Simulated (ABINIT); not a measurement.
Crystal: NdSb.

```xyz
2
Lattice="0.0000 3.1690 3.1690 3.1690 0.0000 3.1690 3.1690 3.1690 0.0000" Properties=species:S:1:pos:R:3 pbc="T T T"
Nd    0.0000    0.0000    0.0000
Sb    3.1690    3.1690    3.1690
```

```yaml
Program: ABINIT 10.8.3 (patched build)
Task: relaxation of cell and atoms
Functional: LDA
Potentials_or_basis: JTH PAW LDA v2.0
Cutoff: 544 eV
k_mesh: 5 × 5 × 5
Occupations: fermi-dirac, width 0.05 eV
Spin: collinear spin, ferromagnetic start
Starting_moments: "[3.0, 0.0] μB"
```

At the start: pressure -2.8 GPa; volume 31.82 Å³/atom.

Where does the relaxation end?

Over 5 steps the energy falls by 30.0 meV/atom and the volume is 30.22 Å³/atom (-5.0 %); space group Fm-3m (No. 225, to 0.05 Å); moment 3.09 μB per cell.

The path:
| step | energy change (eV) | largest force (eV/Å) | pressure (GPa) | volume (Å³) |
| --- | --- | --- | --- | --- |
| 1 | 0.0000 | 0.0000 | -2.79 | 63.65 |
| 2 | -0.0088 | 0.0000 | -2.41 | 63.11 |
| 3 | -0.0592 | 0.0000 | 0.46 | 59.93 |
| 4 | -0.0600 | 0.0000 | 0.03 | 60.41 |
| 5 | -0.0600 | 0.0000 | 0.00 | 60.45 |

Final structure:
```
CELL_PARAMETERS angstrom
0.00000 3.11490 3.11490
3.11490 0.00000 3.11490
3.11490 3.11490 0.00000
ATOMIC_POSITIONS crystal
Nd 0.00000 0.00000 0.00000
Sb 0.50000 0.50000 0.50000
```

Caveat: the magnetic or orbital state may not be the lowest; without U or exact exchange the f levels are misplaced, which can close gaps and shift moments and volumes.

Time and hardware: a run of the LDA cell relaxation behind this (2 atoms in its input) needed 5.8 min on one thread of Arm Neoverse V2. Command: `abinit run.abi > log 2>&1`. The host was shared with other jobs, which can slow a run.
